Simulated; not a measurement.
**NiAgO2: computed properties**

Method: DFT PBE, scalar-relativistic, plane waves, PAW.

Settings: cutoff 420 eV, Γ-centred mesh 18×18×18 on the computed 4-atom cell, Gaussian smearing of 0.10 eV; collinear spin from starting moments 0.81 0 0 0 μB.

The structure is relaxed at this level of theory with its symmetry kept. Whether it is the stable form of this composition wasn't checked.

Space group R-3m:H (No. 166). a = 2.961 Å, b = 2.961 Å, c = 18.489 Å, α = 90.00°, β = 90.00°, γ = 120.00°
```csv
atom,site,symmetry,x,y,z
Ni,3b,-3m,0.6667,0.3333,0.8333
Ag,3a,-3m,0.0000,0.0000,0.0000
O,6c,3m,0.3333,0.6667,0.7810
```

```
Space group                                                       : R-3m (No. 166)
Volume per atom                                                   : 11.70 Å³
Formation energy from the elements' standard states (uncorrected) : -0.575 eV/atom
Kohn–Sham band gap                                                : none (metal)
Density of states at the Fermi level                              : 2.16 states/eV per cell
Löwdin character within 0.5 eV of the Fermi level                 : Ni 3d 46 %, O 2p 43 %
Bader charges (e)                                                 : Ni (1 in the cell) 1.32, Ag (1 in the cell) 0.48, O (2 in the cell) -0.90
Total moment                                                      : 0.94 μB per cell
Site moments (μB; atoms counted from 1 over the whole cell)       : Ni (atom 1) 0.74, O (atom 3) 0.07, O (atom 4) 0.07
```

The cell holds one magnetic atom, so it can only be ferromagnetic; an antiferromagnetic order may lie lower.

Only this magnetic start was tried.

Cost: 1 run of about 4.2 core-minutes, on Intel Xeon Platinum 8375C (Ice Lake) (shared hosts).